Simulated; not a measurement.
CuRhO₂ (R-3m)

Method: DFT r2SCAN, scalar-relativistic, plane waves, PAW.

Plane waves to 500 eV, a k mesh through Γ of 12×12×12 on the computed 4-atom cell and Gaussian smearing (0.02 eV); no spin polarisation.

The structure is relaxed at this level of theory with its symmetry kept. Whether it is the stable form of this composition wasn't checked.

```yaml
crystal:
  lattice:
    - [1.54275, 0.89071, 5.67433]
    - [-1.54275, 0.89071, 5.67433]
    - [0.00000, -1.78141, 5.67433]
  atoms:
    - { symbol: Cu, position: [0.00000, 0.00000, 0.00000] }
    - { symbol: Rh, position: [0.50000, 0.50000, 0.50000] }
    - { symbol: O, position: [0.10724, 0.10724, 0.10724] }
    - { symbol: O, position: [0.89276, 0.89276, 0.89276] }
```

* Space group: R-3m (No. 166)
* Volume per atom: 78.9 bohr³
* Formation energy from the elements' standard states (uncorrected): -0.801 eV/atom
* Generalised Kohn–Sham band gap: 0.99 eV, indirect from (0.000, 0.365, -0.365) to (0.099, 0.424, 0.424)
* Löwdin character of the top 1 eV of the valence band: Rh 4d 55 %, Cu 3d 21 %, O 2p 18 %
* Löwdin character of the lowest 1 eV of the conduction band: Rh 4d 52 %, O 2p 18 %, O 2s 10 %, Cu 4s 7 %, unprojected 6 %
* Electron masses at the edge by Cartesian direction of the standard setting (m_e; degenerate bands sorted by energy; no spin-orbit coupling): x: 0.50; y: 0.73; z: 0.52
* Hole masses at the edge by Cartesian direction of the standard setting (m_e; degenerate bands sorted by energy; no spin-orbit coupling): x: 1.5; y: 1.9; z: 5.6
* Bulk modulus: 173 GPa
* Its pressure derivative: 3.7
* Bader charges (e): Cu (1 in the cell) 0.61, Rh (1 in the cell) 1.36, O (2 in the cell) -0.99

A ferromagnetic start lost its moments in a first run, so spin was left out; other magnetic orders weren't tried.

Cost: 8 runs of about 13 core-minutes in all, on AMD EPYC 7R43 (Zen 3) (shared hosts).